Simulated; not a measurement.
Structure: GaN in the wurtzite structure, at its r2SCAN minimum. Space group P6_3mc (No. 186), hexagonal; conventional cell a = 3.183 Å, c = 5.184 Å, 11.37 Å³ an atom. Ga is surrounded by 4 N at 1.95 Å; N is surrounded by 4 Ga at 1.95 Å.

The questions ask for values computed with an electronic-structure code on this geometry. Calculated for a static, non-magnetic cell.

Task: Is there a gap with PBE, and of what kind?

Result: With PBE the gap is 1.93 eV and direct, at Γ.

Task: Estimate the gap with HSE06+SOC on 6×6×4.

Result: HSE06+SOC gives a direct gap of 3.19 eV at Γ. Spin-orbit coupling itself accounts for -0.01 eV. The gap differs by +1.26 eV from PBE's.

Task: How does the gap change from PBE to PBE0 (6×6×4)?

Result: PBE0 gives a direct gap of 3.89 eV at Γ. The gap differs by +1.96 eV from PBE's.

Task: Estimate the gap with r2SCAN0 on 6×6×4.

Result: The r2SCAN0 gap is direct at Γ: 4.18 eV. The gap differs by +2.25 eV from PBE's.

Task: Estimate the gap with LC-ωPBE on 6×6×4.

Result: The LC-ωPBE gap is direct at Γ: 8.50 eV. The gap differs by +6.57 eV from PBE's.

Task: How strongly does the crystal screen a field with clamped ions (r2SCAN)?

Result: The clamped-ion dielectric constant comes out as 5.37 along x and y, 5.53 along z. Born charges, averaged over directions: Ga +2.68, N -2.68 e.

Task: What fraction of exact exchange does the dielectric-dependent hybrid take (1/ε∞ of PBE, averaged over directions)?

Result: 0.172.

Task: Relaxed again with PBEsol, is the cell stable at the zone centre, and where do its optical modes lie?

Result: All optical modes at Γ are real, from 136 to 678 cm⁻¹ without the longitudinal term; this says nothing of other wave vectors. With the long-range field the highest mode reaches 716 cm⁻¹. The program warns that the force constants, and all that is formed from them, aren't settled on this k mesh.

Task: How do the levels compare, in gap and in cost?

Result: r2SCAN covers 33 % of the step from PBE to HSE06, while HSE06 needs about 6 times r2SCAN's cost (on a coarser mesh). For gaps to 0.1 eV, spin-orbit coupling (up to 0.01 eV here) can be left out. Among these functionals the gap stays direct.

Task: How do these values compare with experiment?

Result:
Calculation and measurement side by side:
- Gap, measured 3.4 eV (direct), the middle of 5 reports from 3.4 to 3.51 eV: PBE 1.93 (-1.47), HSE06+SOC 3.19 (-0.21), PBE0 3.89 (+0.49), r2SCAN0 4.18 (+0.78), LC-ωPBE 8.50 (+5.10), DDH-PBE0 3.26 (-0.14), LDA 1.94 (-1.46), PBE+SOC 1.93 (-1.47), r2SCAN 2.35 (-1.05), HSE06 3.20 (-0.20) eV. Source: 3.4 eV (experimental optical band gap (direct, Gamma); optical; Rounded literature optical gap quoted in passing for comparison with the calculation; sample and temperature not stated; quoted in “Momentum selectivity and anisotropy effects in the nitrogen K-edge resonant inelastic X-ray scattering from GaN”, 2004, arxiv:cond-mat/0412304).
- An end of the range of reports. Source: 3.51 eV (band gap at 2 K; 2 K; Literature value quoted for comparison without method or sample details; may be an optical or excitonic gap; quoted in “On the origin of Blue Luminescence in Mg doped GaN”, 2017, arxiv:1708.04036).
Measured gaps include zero-point and thermal shifts, optical ones also the exciton binding, and spin-orbit coupling, which only the levels marked +SOC hold. Reports marked as nanostructured, strained, doped, implanted or mixed samples, and transport gaps, were set aside.

The meshes of the hybrids are coarse, so their gaps aren't converged to the digits shown.

Time and hardware: 17 timed runs behind this took 2.4 s to 9.4 min of wall time each (median 37 s), on 4 threads of Arm Neoverse V1. Among them: LDA single point (4 atoms), 2.4 s; r2SCAN single point (4 atoms), 6.1 s; PBE relaxation (4 atoms), 18 s; LC-wPBE single point (4 atoms), 22 s; HSE06 single point (4 atoms), 37 s; PBEsol phonon run, 73 s. Launch command: `dft run input.yaml --threads 4 --pin off --max-ram 7372MiB --backend cpu --events-out ev --progress --plain --runs-dir out`. Each time covers all that its run computed. The hosts were shared, so the times are rough. The program was a development build.
